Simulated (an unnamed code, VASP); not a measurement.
## Two plane-wave programs on CuO

INCAR

```
SYSTEM = CuO
  PREC = Accurate
  ENCUT = 520
  EDIFF = 1E-7
  ISMEAR = -1
  SIGMA = 0.05
  LREAL = .FALSE.
  LASPH = .TRUE.
  NELM = 100
  ALGO = Normal
  ISIF = 2
  LWAVE = .FALSE.
  LCHARG = .FALSE.
  GGA = PE
  NBANDS = 25
```

Contents of KPOINTS:

```
regular mesh
0
G
  10 10 5
  0 0 0
```

File POSCAR:

```
CuO
1.0
    2.3289133814     -1.7019001459      0.0000000000
    2.3289133814      1.7019001459      0.0000000000
   -0.8547742332      0.0000000000      5.0254824872
Cu O
2 2
Direct
    0.0032000000      0.4968000000      0.0000000000
    0.4968000000      0.0032000000      0.5000000000
    0.5714000000      0.4056000000      0.2537000000
    0.4056000000      0.5714000000      0.7537000000
```

The input input.yaml:

```yaml
crystal:
  lattice:
    - [2.3289133814, -1.7019001459, 0.0]
    - [2.3289133814, 1.7019001459, 0.0]
    - [-0.8547742332, 0.0, 5.0254824872]
  atoms:
    - { symbol: Cu, position: [0.0032, 0.4968, 0.0] }
    - { symbol: Cu, position: [0.4968, 0.0032, 0.5] }
    - { symbol: O, position: [0.5714, 0.4056, 0.2537] }
    - { symbol: O, position: [0.4056, 0.5714, 0.7537] }
hamiltonian:
  xc: pbe
  pseudopotentials: { kind: paw }
kpoints:
  mp_grid: { grid: [10, 10, 5] }
scf:
  occupations: { method: fermi_dirac, width: 0.05 }
output:
  forces: true
  stress: true
  eigenvalues: true
```

Change from the starting cell: volume scaled by 0.98.

Alike in both runs: task single point; functional PBE; k mesh 10 × 10 × 5; occupations fermi-dirac, width 0.05 eV; no spin polarisation.

```csv
,VASP,unnamed code
version,VASP 6.6.1,unnamed code
potentials or method,"VASP PAW PBE potentials, release 64 (Cu, O)",unnamed-code PAW
plane-wave cutoff (eV),520,420
valence electrons in the cell,34,50
```

```csv
,VASP,unnamed code,unnamed code less VASP
gap on the k mesh at the Fermi level (eV),none,none,-
pressure (GPa),10.4,9.7,-0.72
largest component of the traceless stress (GPa),2.41,2.31,-0.100
rms of the force components (eV/Å),0.472,0.459,-0.0132
```

Atom by atom the forces differ by 0.025 eV/Å (rms over components). A gap of «none» marks a metal or a gap that the smearing closes. The two sets of potentials don't hold the same shells in valence.

Caveats: the run has no spin polarisation; semilocal functionals often make such compounds metallic where correlation or magnetic order opens a gap, which also shifts bond lengths; the pressure holds a Pulay correction of +0.7 GPa for the finite cutoff (unnamed code).

Cost of the runs:

- unnamed code: 5.9 s of wall time on 2 threads of an Intel Xeon Platinum 8259CL (Skylake/Cascade Lake), started by `dft run input.yaml --threads 2 --pin off --max-ram 5120MiB --backend cpu --events-out ev --progress --plain --runs-dir out`.

Each run was timed once on a host shared with other jobs, which can slow it. A time includes anything else that the run computed. The unnamed code was a development build.
